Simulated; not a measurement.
A plane-wave DFT run (scalar-relativistic PAW potentials unless the input names others): input and command.

```yaml
crystal:
  lattice:
    - [-2.5133692696, 2.5133692696, 3.6893906705]
    - [2.5133692696, -2.5133692696, 3.6893906705]
    - [2.5133692696, 2.5133692696, -3.6893906705]
  atoms:
    - { symbol: Si, position: [-0.0055610109, -0.0055610109, 0.0] }
    - { symbol: Si, position: [0.7555610109, 0.2555610109, 0.5] }
    - { symbol: O, position: [0.9918782787, 0.625, 0.8668782787] }
    - { symbol: O, position: [0.375, 0.1921442417, 0.3171442417] }
    - { symbol: O, position: [0.7581217213, 0.125, 0.1331217213] }
    - { symbol: O, position: [0.875, 0.0578557583, 0.6828557583] }
basis:
  ecutwfc: 420
kpoints:
  mp_grid: { grid: [6, 6, 6] }
hamiltonian:
  xc: pbe
scf:
  occupations: { method: gaussian, width: 0.05 }
output:
  forces: true
  eigenvalues: true
  stress: true
accuracy: high
```

```bash
dft run input.yaml --threads 2 --pin off --max-ram 5120MiB --backend cpu --events-out ev --progress --plain --runs-dir out
```

Abridged log:
```
Basis set: ecut = 420 eV, 1849 PW (Γ), exchange–correlation on 90×90×90 points (8 copies of the dense FFT grid, shifted against one another)
Bands: 22, of which v1, the nominal top of the filled ones, is band 16 counted from 1 (15 counted from 0)
Symmetry: 4 space group operations
k-points: 46 of 216 (time reversal used)
SCF iter   1: F=—  HF=-3547.876000 eV  |F-HF|=—  |Δ(HF+E_count)|=         —  Δρ=1.31e-3  dr2=6.80e-4  ethr=1.77e-3  ⟨swp⟩=6.9  Hψ=6017  notcnv=0  defer=3
SCF iter   2: F=—  HF=-3547.878352 eV  |F-HF|=—  |Δ(HF+E_count)|=   2.35e-3  Δρ=7.27e-4  dr2=1.95e-4  ethr=2.12e-6  ⟨swp⟩=3.3  Hψ=2584  notcnv=0  defer=18
SCF iter   3: F=—  HF=-3547.878699 eV  |F-HF|=—  |Δ(HF+E_count)|=   3.46e-4  Δρ=3.37e-4  dr2=6.07e-5  ethr=6.10e-7  ⟨swp⟩=2.0  Hψ=1527  notcnv=0
automatic band count: iteration 3 solves 21 bands in place of 22: the levels show a gap, and the empty bands left out lie too high to hold charge; the band table lists the bands solved (type scf.n_extra_bands for more)
SCF iter   4: F=—  HF=-3547.878801 eV  |F-HF|=—  |Δ(HF+E_count)|=   1.02e-4  Δρ=6.56e-5  dr2=2.44e-6  ethr=1.90e-7  ⟨swp⟩=2.0  Hψ=1494  notcnv=0
SCF iter   5: F=—  HF=-3547.878803 eV  |F-HF|=—  |Δ(HF+E_count)|=   1.89e-6  Δρ=2.51e-5  dr2=2.70e-7  ethr=7.64e-9  ⟨swp⟩=2.0  Hψ=1471  notcnv=0
SCF iter   6: F=-3547.878803 eV  HF=-3547.878803 eV  |F-HF|=2.57e-8  |Δ(HF+E_count)|=   4.35e-7  Δρ=1.19e-5  dr2=8.25e-8  ethr=3.13e-10  ⟨swp⟩=8.4  Hψ=4914  notcnv=0
SCF iter   7: F=—  HF=-3547.878803 eV  |F-HF|=—  |Δ(HF+E_count)|=   1.59e-8  Δρ=1.86e-6  dr2=1.57e-9  ethr=2.58e-10  ⟨swp⟩=2.0  Hψ=1494  notcnv=0
SCF iter   8: F=-3547.878803 eV  HF=-3547.878803 eV  |F-HF|=4.91e-11  |Δ(HF+E_count)|=   1.84e-9  Δρ=3.35e-7  dr2=4.81e-11  ethr=1.00e-12  ⟨swp⟩=4.1  Hψ=4683  notcnv=0
SCF 1 converged in 8 iterations: F = -3547.878803 eV  dr2 = 4.81e-11
SCF converged after 8 iterations
Free energy (F): -3547.878803 eV
Harris-Foulkes:  -3547.878803 eV  (|F-HF|=4.91e-11)
Internal energy: -3547.878803 eV  (E = F + TS)
E sigma→0 (E₀):  -3547.878803 eV
Fermi energy:    3.385904 eV
--- Forces (eV/Å), atoms counted from 1 ---
  atom   1  Si     0.00000000     0.00000000     0.70855916
  atom   2  Si     0.00000000     0.00000000    -0.70855916
  atom   3  O      0.00000000    -1.30496149     0.00000000
  atom   4  O      1.11047464     0.00000000     0.00000000
  atom   5  O      0.00000000     1.30496149     0.00000000
  atom   6  O     -1.11047464     0.00000000     0.00000000
--- Stress (GPa, compression-positive) ---
       -0.177373       0.000000       0.000000
        0.000000      -1.498310       0.000000
        0.000000       0.000000       0.463680
  P = ⅓ Tr σ = -0.4040 GPa (-4.040 kbar)
```

Apart from outputs and empty bands, the input differs from a reference run on usual settings in accuracy: not typed → "high". The reference, at the same geometry (not necessarily relaxed), gave pressure -0.40 GPa, largest force 1.305 eV/Å, gap on the mesh 5.34 eV. This run converged in 8 SCF iterations (reference: 6) with an energy at zero smearing within 0.01 meV/atom of the reference's, pressure -0.40 GPa, largest force 1.305 eV/Å, gap on the mesh 5.34 eV.

Time: 5 s on 2 threads of Arm Neoverse V2 (shared host), peak memory 0.38 GiB.